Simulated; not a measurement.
Ga2O3:

```xyz
10
Lattice="2.3179 1.2581 4.4743 -2.5510 1.4287 4.5492 0.0312 -3.0044 4.6137" Properties=species:S:1:pos:R:3 pbc="T T T"
Ga   -0.0777   -0.1081    4.8541
Ga   -0.0329   -0.0594    1.9775
Ga   -0.1181   -0.2075    8.7913
Ga   -0.1558   -0.2684   11.6644
O    -1.1324    1.2958    7.9375
O    -0.8006   -1.7461    8.0079
O     1.5577   -0.0994    7.9207
O     0.9209   -1.6026    5.6984
O     0.6070    1.4082    5.6278
O    -1.7774   -0.2001    5.7061
```

The cell isn't the ideal one: cell sheared at random, sigma 0.03, atoms nudged by 0.01 Å.

```yaml
Program: an electronic-structure code
Task: relaxation of cell and atoms
Functional: PBEsol
Dispersion: D3(BJ)
Potentials_or_basis: built-in PAW
Cutoff: "420 eV (not typed: the program's choice for these potentials)"
k_mesh: 7 × 7 × 6
Occupations: fermi-dirac, width 0.05 eV
Spin: no spin polarisation
```

At the start: volume 9.60 Å³/atom.

Task: Where does the relaxation end?

Result: It ends after 9 steps and the volume is 9.57 Å³/atom (-0.3 %); space group R-3c (No. 167, to 0.05 Å).

The path:
```tsv
step	energy change (eV)	largest force (eV/Å)	volume (Å³)
1	0.0000	0.9526	96.04
2	-0.3128	0.6080	95.99
3	-0.3994	0.0129	95.70
4	-0.4001	0.0023	95.64
5	-0.4140	0.0051	95.64
6	-0.4146	0.0015	95.72
7	-0.4150	0.0017	95.72
8	-0.4150	0.0001	95.72
9	-0.4150	0.0001	95.72
```

Final structure:
```cif
data_structure
_symmetry_space_group_name_H-M 'P 1'
_symmetry_Int_Tables_number 1
_cell_length_a 5.3040
_cell_length_b 5.3041
_cell_length_c 5.3041
_cell_angle_alpha 55.993
_cell_angle_beta 55.992
_cell_angle_gamma 55.993
_cell_volume 95.72
loop_
_atom_site_label
_atom_site_type_symbol
_atom_site_fract_x
_atom_site_fract_y
_atom_site_fract_z
_atom_site_occupancy
Ga1 Ga 0.35577 0.35576 0.35577 1
Ga2 Ga 0.14423 0.14424 0.14423 1
Ga3 Ga 0.64423 0.64424 0.64423 1
Ga4 Ga 0.85577 0.85576 0.85576 1
O1 O 0.55278 0.94722 0.25000 1
O2 O 0.25000 0.55278 0.94722 1
O3 O 0.94722 0.25000 0.55278 1
O4 O 0.44722 0.05278 0.75000 1
O5 O 0.75000 0.44722 0.05278 1
O6 O 0.05278 0.75000 0.44722 1
```

Caveat: the plane-wave basis is chosen anew once the cell has moved, so the energies of steps on either side of that aren't comparable; the pressure holds a Pulay correction of +0.9 GPa for the finite cutoff; the PAW data sets come from PBE, with cores solved anew for the run's functional, which leaves a small shift of forces and pressure.

Cost: the PBEsol+D3(BJ) cell relaxation behind this (10 atoms in its input) took 4.6 min of wall time on 4 threads of Arm Neoverse V1, with a peak memory of 0.85 GiB. Launch command: `dft run input.yaml --threads 4 --pin off --max-ram 11264MiB --backend cpu --events-out ev --progress --plain --runs-dir out`. The host was shared, so the time is rough. The program was a development build.
